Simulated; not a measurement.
Method: DFT PBE+D3(BJ), scalar-relativistic, plane waves, PAW. Settings: cutoff 420 eV, Γ-centred meshes spaced at most about 0.3 Å⁻¹, and about 0.25 Å⁻¹ or finer for metals (2π included), Gaussian smearing. No spin polarisation.

All energies are static (0 K, no zero-point motion).

Two relaxed structures of SnS₂:

A.

Space group P3m1 (No. 156). a = 3.867 Å, b = 3.867 Å, c = 5.977 Å, α = 90.00°, β = 90.00°, γ = 120.00°
```
atom  site  symmetry       x       y       z
  Sn    1a       3m.  0.0000  0.0000  0.1832
   S    1c       3m.  0.6667  0.3333  0.9620
   S    1a       3m.  0.0000  0.0000  0.5583
```

B.

Space group P6_3mc (No. 186). a = 3.669 Å, b = 3.669 Å, c = 11.652 Å, α = 90.00°, β = 90.00°, γ = 120.00°
```
atom  site  symmetry       x       y       z
  Sn    2b       3m.  0.3333  0.6667  0.6251
   S    2b       3m.  0.6667  0.3333  0.7519
   S    2a       3m.  0.0000  0.0000  0.9980
```

Question: Which would you expect to be lower, and how large is the difference?

Answer: B is lower, by 0.49 eV/atom. A has space group P3m1 (No. 156), 25.8 Å³/atom and no gap on its mesh; B has space group P6_3mc (No. 186), 22.6 Å³/atom and a gap of 1.14 eV. Counting S atoms around Sn (those within 1.25 times the shortest such distance or 1.15 times the sum of covalent radii; a plus sign parts nearer from farther groups), A has Sn 1+3 and B has Sn 6. Origin: A, invented; B, reached from a Materials Project cell. The lowest form computed isn't among them: it has the cadmium iodide type, space group P-3m1 (No. 164), 22.6 Å³/atom, is reached from a measured cell (COD) and lies under 1 meV/atom below the best shown.

Kohn–Sham gaps at this level usually fall short of measured ones. The zero gap of P3m1 may come from the functional, which often closes small gaps. Cells relaxed within their symmetry can be saddle points. Some structure types and database cells were kept out of the candidates from the start, so a known form may be missing.
